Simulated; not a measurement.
Sn:

```xyz
2
Lattice="0.0000 3.2333 3.2333 3.2333 0.0000 3.2333 3.2333 3.2333 0.0000" Properties=species:S:1:pos:R:3 pbc="T T T"
Sn    4.8500    4.8500    4.8500
Sn    3.2333    3.2333    3.2333
```

This isn't the form of Sn at room conditions, which is tetragonal (white tin).

Base run:

| Property | Result |
| --- | --- |
| Program | unnamed code |
| Functional | PBEsol |
| Potentials or basis | all-electron LAPW, scalar-relativistic |
| Cutoff | 257 eV (chosen from the basis error) |
| Basis error allowed | 0.001 eV/atom |
| k mesh | 7 × 7 × 7 |
| Occupations | fermi-dirac, width 0.05 eV |
| Spin | no spin polarisation |

Its results: pressure 1.5 GPa.

Q: After a change of settings the same cell gave: pressure 0.2 GPa. Which change was it?
A. functional from PBEsol to r2SCAN
B. functional from PBEsol to LDA
C. functional from PBEsol to PBE

A: B.

LDA binds more tightly than PBEsol, so the same cell stands under less pressure.

Wall time of the runs with 2 atoms in the input: PBEsol band structure, 10 s; LDA band structure, 11 s; PBE band structure, 12 s; r2SCAN band structure, 12 s. They ran on one thread of AMD EPYC 7R43 (Zen 3). This isn't a like-for-like benchmark. The hosts were shared, and the program was a development build.
